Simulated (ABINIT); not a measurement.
Crystal: SmS.

```
CELL_PARAMETERS angstrom
0.00000 2.94000 2.94000
2.94000 0.00000 2.94000
2.94000 2.94000 0.00000
ATOMIC_POSITIONS crystal
Sm 0.50000 0.50000 0.50000
S 0.00000 0.00000 0.00000
```

Base run:

```yaml
Program: ABINIT 10.8.3 (patched build)
Functional: PBEsol
Potentials_or_basis: JTH PAW PBE v2.0
Cutoff: 544 eV
k_mesh: 8 × 8 × 8
Occupations: fermi-dirac, width 0.05 eV
Spin: collinear spin, ferromagnetic start
Starting_moments: "[5.0, 0.0] μB"
```

Its results: band gap on the k mesh none (metal or under the smearing width); pressure -5.7 GPa; net moment 5.89 μB per cell; site moments Sm +5.60; S -0.06 μB.

Problem. The run is repeated on the same cell with these changes: functional from PBEsol to r2SCAN; cutoff from 544 eV to 653 eV; fine-grid cutoff from 1088.46 eV to 1251.72 eV. What comes out?

Solution. Band gap on the k mesh none (metal or under the smearing width); pressure -2.2 GPa; net moment 5.87 μB per cell; site moments Sm +5.62; S -0.07 μB.

Caveats: the magnetic or orbital state may not be the lowest; the PAW data sets were made with another functional, which shifts forces and pressure a little; spin-orbit coupling is left out, which moves the levels of the heavy elements; without U or exact exchange the f levels are misplaced, which can close gaps and shift moments and volumes.

Wall-clock times with 2 atoms in the input: PBEsol band structure, 59 s on 4 MPI ranks of Intel Xeon 6975P-C (Granite Rapids); r2SCAN single point, 2.9 min on 4 MPI ranks of AMD EPYC 7R43 (Zen 3). Launch command: `mpirun --bind-to none -np 4 abinit run.abi > log 2>&1`. This isn't a like-for-like benchmark. The hosts were shared with other jobs.
